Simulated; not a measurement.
Runs of the program on InAgSe2. Symmetry: I-42d, No. 122, tetragonal system. Conventional cell: a = 6.090 Å, b = 6.090 Å, c = 11.670 Å, α = 90.00°, β = 90.00°, γ = 90.00°. In (site symmetry -4) is surrounded by 4 Se at 2.60 Å. Around Ag (site symmetry -4) lie 4 Se at 2.60 Å. Se (site symmetry 2) is surrounded by 2 In at 2.60 Å and 2 Ag at 2.60 Å.

| task | level | potentials or basis | spin | U | cell | cutoff (eV) | smearing | hubbard projectors | double counting | points for each segment of the path | other keys | gap on the mesh (eV) | pressure (GPa) | largest force (eV/Å) |
| --- | --- | --- | --- | --- | --- | --- | --- | --- | --- | --- | --- | --- | --- | --- |
| projected density of states | revPBE | NC | off | - | as given | 1170 | fermi-dirac 0.01 eV | - | - | - | hamiltonian.xc = revpbe | 0.03 | (a) | (b) |
| single point | RPBE+U | built-in PAW earlier set | off | Ag d U = 6.2 eV | volume scaled by 1.25 | 710 | cold 0.05 eV | all-electron-ortho-atomic | fll (the default) | - | - | 0.11 | -3.1 | 0.65 |
| electrostatic potential | PBEsol | built-in PAW large core | collinear, ferromagnetic start | - | as given | 420 | gaussian 0.05 eV | - | - | - | - | 0.12 | 0.5 | 0.01 |
| band structure | PBE+D3(BJ)-ATM | built-in PAW polarizable | off | - | as given | 420 | tetrahedron | - | - | 10 | - | 0.06 | 1.6 | 0.06 |
| single point | r2SCAN+D4+U | built-in PAW polarizable | off | Ag d U = 2 eV | as given | 500 | methfessel-paxton 0.05 eV | all-electron-ortho-atomic | amf | - | - | 0.35 | 1.2 | 0.26 |

Alike in all rows: k mesh 6 × 6 × 6.

Problem. Estimate the missing entries.

Solution. (a) 5.1; (b) 0.09.

Caveats: spin-orbit coupling is left out, which moves the levels of the heavy elements; the cell's inner coordinates are idealised or old, which leaves forces on the atoms; the PAW data sets come from PBE, with cores solved anew for the run's functional, which leaves a small shift of forces and pressure (some runs); the potentials were made for another functional, which shifts forces and pressure (some runs); this set keeps more shells in the core, which shifts pressures and gaps (some runs); the starting moments weren't kept (some runs); with tetrahedron occupations forces and stress needn't match the slope of the energy (some runs).

A k mesh can miss the band edges, and the runs leave out spin-orbit coupling on Ag, In, Se.

The runs don't all hold the same shells in valence.

Time and hardware: 5 timed runs behind this (inputs of 8 atoms) took 32 s to 6 min of wall time each (median 55 s), on 4 threads of Arm Neoverse V1. Among them: r2SCAN+D4+U single point, 32 s; RPBE+U single point, 55 s. Launch command: `dft run input.yaml --threads 4 --pin off --max-ram 10240MiB --backend cpu --events-out ev --progress --plain --runs-dir out`. The times give a sense of scale, and aren't a controlled comparison. The hosts were shared, and the program was a development build.
